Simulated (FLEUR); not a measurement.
CuPd (Skaergaardite):

```
Pd Cu
1.0
     2.98800    0.00000    0.00000
     0.00000    2.98800    0.00000
     0.00000    0.00000    2.98800
Pd Cu
1 1
Direct
  0.50000 0.50000 0.50000
  0.00000 0.00000 0.00000
```

| Property | Result |
| --- | --- |
| Program | FLEUR MaX-R8.1 (later development tree) |
| Task | single point |
| Functional | PBEsol |
| Potentials or basis | all-electron |
| Basis | FLAPW |
| Kmax | 4.85 1/bohr |
| k mesh | 9 × 9 × 9 |
| Occupations | fermi-dirac, width 0.05 eV |
| Spin | no spin polarisation |
| Gmax | 15 1/bohr |
| Muffin-tin radii | Pd 2.37, Cu 2.02 bohr |
| lmax | Pd 10, Cu 8 |
| lnonsphr | Pd 10, Cu 8 |
| Local orbitals a species | Pd 5, Cu 5 |
| Max iterations | 60 |
| Mixing factor | 0.05 |
| Mixer | Anderson |
| Mixer history | 15 |

On this cell: largest force zero by symmetry; band gap on the k mesh none (metal or under the smearing width).

The same run follows on a disturbed copy (atoms moved at random, drawn with an rms of 0.05 Å):

```
CELL_PARAMETERS angstrom
2.98800 0.00000 0.00000
0.00000 2.98800 0.00000
0.00000 0.00000 2.98800
ATOMIC_POSITIONS crystal
Pd 0.49951 0.48933 0.50695
Cu 0.98603 0.98765 0.99459
```

Question: What changes?

Answer: The energy (extrapolated to zero smearing) moves by +4.8 meV/atom; largest force 0.355 eV/Å; band gap on the k mesh none (metal or under the smearing width).

Forces on the atoms (eV/Å):
```
Pd  -0.260 -0.033 -0.239
Cu   0.260  0.033  0.239
```

Run times: of two timed runs behind this (PBEsol single point; inputs of 2 atoms), the shorter needed 51 s of wall time and the longer 20 min, on one thread of Intel Xeon 6975P-C (Granite Rapids). Launch command: `inpgen -f crystal.txt -profile fastHighL; fleur_MPI`. The hosts were shared with other jobs, which can slow a run.
